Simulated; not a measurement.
Crystal: YSb.

```
Sb Y
1.0
     0.00000    3.09500    3.09500
     3.09500    0.00000    3.09500
     3.09500    3.09500    0.00000
Sb Y
1 1
Direct
  0.00000 0.00000 0.00000
  0.50000 0.50000 0.50000
```

| Item | Value |
| --- | --- |
| Program | unnamed code |
| Task | relaxation of cell and atoms |
| Functional | revPBE |
| Dispersion | D3(BJ) |
| Potentials or basis | built-in PAW |
| Cutoff | 420 eV (not typed: the program's choice for these potentials) |
| k mesh | 8 × 8 × 8 |
| Occupations | fermi-dirac, width 0.05 eV |
| Spin | no spin polarisation |

At the start: volume 29.65 Å³/atom.

Question: How do energy, volume and symmetry change on relaxing?

Answer: It ends after 5 steps and the volume is 28.37 Å³/atom (-4.3 %); space group Fm-3m (No. 225, to 0.05 Å).

The path:
| step | energy change (eV) | largest force (eV/Å) | volume (Å³) |
| --- | --- | --- | --- |
| 1 | 0.0000 | 0.0000 | 59.29 |
| 2 | -0.0091 | 0.0000 | 54.85 |
| 3 | -0.0225 | 0.0000 | 56.86 |
| 4 | -0.0225 | 0.0000 | 56.74 |
| 5 | -0.0222 | 0.0000 | 56.74 |

Final structure:
```
Sb Y
1.0
     0.00000    3.04989    3.04989
     3.04989    0.00000    3.04989
     3.04989    3.04989    0.00000
Sb Y
1 1
Direct
  0.00000 0.00000 0.00000
  0.50000 0.50000 0.50000
```

Caveat: the plane-wave basis is chosen anew once the cell has moved, so the energies of steps on either side of that aren't comparable; pairwise dispersion overbinds metals, which lowers pressure and volume; the PAW data sets come from PBE, with cores solved anew for the run's functional, which leaves a small shift of forces and pressure.

The revPBE+D3(BJ) cell relaxation behind this (2 atoms in its input) took 4.8 s on 2 threads of Arm Neoverse V1, with a peak memory of 0.35 GiB. Launch command: `dft run input.yaml --threads 2 --pin off --max-ram 5632MiB --backend cpu --events-out ev --progress --plain --runs-dir out`. The host was shared, so the time is rough. The program was a development build.
